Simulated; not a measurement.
TiFe (Pm-3m); total moment held at 0.2 μB.

```
Ti Fe
1.0
     2.97600    0.00000    0.00000
     0.00000    2.97600    0.00000
     0.00000    0.00000    2.97600
Ti Fe
1 1
Direct
  0.50000 0.50000 0.50000
  0.00000 0.00000 0.00000
```

The source of the geometry is a structure as deposited in COD; atoms and cell stay fixed.

Functional, mesh and filling: PBE, 13×13×13 k mesh, Fermi–Dirac smearing of 0.05 eV. PAW means the program on its default frozen-core files. Site moments are integrated in spheres about the atoms. Start moments (μB): Fe2 0.2.

Iteration by iteration:

| iteration | Harris–Foulkes energy less the last (meV) | density residual (eV) | M (μB) | ∫|m| (μB) |
| --- | --- | --- | --- | --- |
| 1 | -1013.088 | 7.7e+00 | 0.2000 | 0.2125 |
| 2 | -643.182 | 7.4e+00 | 0.2000 | 0.2175 |
| 3 | -120.994 | 4.4e-01 | 0.2000 | 0.2137 |
| 4 | -30.282 | 5.5e-01 | 0.2000 | 0.2236 |
| 5 | -93.887 | 1.1e+00 | 0.2000 | 0.2310 |
| 6 | -6.173 | 8.5e-02 | 0.2000 | 0.2398 |
| 7 | 0.222 | 3.2e-03 | 0.2000 | 0.2586 |
| 8 | 0.043 | 4.4e-04 | 0.2000 | 0.3077 |
| 9 | -0.023 | 4.8e-04 | 0.2000 | 0.3461 |
| 10 | -0.007 | 2.3e-04 | 0.2000 | 0.3490 |
| 11 | 0.007 | 8.1e-06 | 0.2000 | 0.3496 |
| 12 | 0.000 | 4.7e-07 | 0.2000 | 0.3492 |
| 13 | 0.000 | 1.6e-10 | 0.2000 | 0.3491 |

Site moments (μB): Ti1 -0.06, Fe2 0.27. Cell moment 0.20 μB.

The runs typed with the search for lower states off end where their start leads. The magnetic state is the one that this cell and start allow. It needn't be the compound's measured order, which may need a larger cell or be absent.

Timing: the run behind this (2 atoms in its input) took 5.8 s on one thread of Arm Neoverse V2, with a peak memory of 0.35 GiB. The command was `dft run input.yaml --threads 1 --pin off --max-ram 3072MiB --backend cpu --events-out ev --progress --plain --runs-dir out`. The host was shared, so the time is rough. The program was a development build.
